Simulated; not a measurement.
## Calculated with an electronic-structure code: SrBiIO$_{2}$, settings compared

Input:

```yaml
crystal:
  lattice:
    - [5.872559, 0.0, 0.0]
    - [2.93628, -6.767499, 0.0]
    - [0.0, 0.0, -5.736553]
  atoms:
    - { symbol: I, position: [0.7445, 0.511, 0.75] }
    - { symbol: I, position: [0.2555, 0.489, 0.25] }
    - { symbol: O, position: [0.247, 0.0, 0.0] }
    - { symbol: O, position: [0.753, 0.0, 0.5] }
    - { symbol: O, position: [0.753, 0.0, 0.0] }
    - { symbol: O, position: [0.247, 0.0, 0.5] }
    - { symbol: Sr, position: [0.405, 0.19, 0.75] }
    - { symbol: Sr, position: [0.595, 0.81, 0.25] }
    - { symbol: Bi, position: [0.0739, 0.8522, 0.75] }
    - { symbol: Bi, position: [0.9261, 0.1478, 0.25] }
  symmetry: { tolerance: 0.0003 }
kpoints:
  mp_grid: { grid: [4, 4, 3], shift: [0, 0, 0] }
magnetization:
  spin_polarized: false
scf:
  occupations: { method: fermi_dirac }
hamiltonian:
  pseudopotentials: { kind: paw }
  xc: pbe
basis:
  ecutwfc: 420
output:
  forces: true
  stress: true
  eigenvalues: true
```

Run with:

```bash
dft run input.yaml --threads 1 --pin off --max-ram 2560MiB --backend cpu --events-out ev --progress --plain --runs-dir out
```

Origin of the cell: a database entry, scaled a little.

The smearing width isn't typed, so it takes its default of 0.1 eV.

Output of this run (shortened):

```
SCF iter   1: F=—  HF=-49185.287562 eV  Δρ=1.06e-3  dr2=2.44e-3
SCF iter   2: F=—  HF=-49185.291769 eV  Δρ=5.84e-4  dr2=7.97e-4
SCF iter   3: F=—  HF=-49185.292194 eV  Δρ=2.84e-4  dr2=1.84e-4
SCF iter   4: F=—  HF=-49185.292380 eV  Δρ=4.33e-5  dr2=4.52e-6
SCF iter   5: F=—  HF=-49185.291952 eV  Δρ=1.59e-5  dr2=8.65e-7
SCF iter   6: F=-49185.291952 eV  HF=-49185.291952 eV  Δρ=3.15e-6  dr2=4.78e-8
SCF 1 converged in 6 iterations: F = -49185.291952 eV  dr2 = 4.78e-8
SCF converged after 6 iterations
Free energy (F): -49185.291952 eV
Harris-Foulkes:  -49185.291952 eV  (|F-HF|=2.22e-8)
Internal energy: -49185.291951 eV  (E = F + TS)
E sigma→0 (E₀):  -49185.291952 eV
Entropy (-TS):   -0.000001 eV (-0.000 meV/atom)
Fermi energy:    8.880122 eV
--- Per-component energies (eV) ---
  E_band       = -1078.831818
  E_kinetic    = 2174.696319
  E_local      = -9671.805944  (includes V_loc(G=0)·N_el)
  E_nonlocal   = 1544.318484
  E_hartree    = 3879.769551
  E_xc         = -1204.660688
  E_vxc        = -1251.674828  (∫ρ·V_xc dr)
  E_paw        = -36982.634150  (= ΣΔE_a)
  E_vpaw       = -1633.904373  (= ΣTr[D̂ρ^β])
  E_aug_tail   = 0.008963  (compensation charges beyond the density's cutoff)
  E_ewald      = -8924.984485
  E_smearing   = -0.000001  (= −TS)
  Σ components = -49185.291952   (vs F -49185.291952, Δ=0.00e0)
--- Forces (eV/Å), atoms counted from 1 ---
  atom   1  I     -0.000000     0.094166     0.000000
  atom   2  I      0.000000    -0.094166     0.000000
  atom   3  O     -1.082281    -0.000000    -0.000000
[… 2 lines left out …]
  atom   6  O     -1.082281    -0.000000     0.000000
  atom   7  Sr     0.000000    -0.246934     0.000000
  atom   8  Sr    -0.000000     0.246934     0.000000
  atom   9  Bi     0.000000    -0.184599     0.000000
  atom  10  Bi    -0.000000     0.184599     0.000000
  max |Σ_I F_I| component: 4.44e-16 eV/Å
--- Stress (GPa, compression-positive) ---
        0.533483      -0.000000       0.000000
       -0.000000       1.900071       0.000000
        0.000000       0.000000       2.749120
  P = ⅓ Tr σ = 1.7276 GPa (17.276 kbar)
```

The same input was run again with these changes:

1. `scf.algorithm` default → density_mixing
2. `scf.n_extra_bands` default → 4; `crystal.symmetry` { tolerance: 0.0003 } → { detect: false }
3. `scf.occupations.width` default → 0.2
4. `crystal.symmetry` { tolerance: 0.0003 } → { detect: false }

```
 run        end  SCF iterations  P (GPa)  max force component (eV/Å)  moment (μB)  ΔE(σ→0) (meV/atom)
base  converged               6     1.73                       1.082            –                   0
   1  converged               6     1.73                       1.082            –                0.00
   2  converged               7     1.73                       1.082            –                0.00
   3  converged               6     1.73                       1.082            –                0.07
   4  converged               6     1.73                       1.082            –                0.00
```

Energies are compared only where functional, datasets, charge and starting cell are the same.

Caveats of the base run: no spin-orbit coupling, though heavy elements are present.

Run 3: wide smearing.

Time of the base run: 8 s on 1 thread of Intel(R) Xeon(R) Platinum 8488C (Sapphire Rapids), with other jobs on the host, peak memory 0.6 GiB, from the program's own first density.
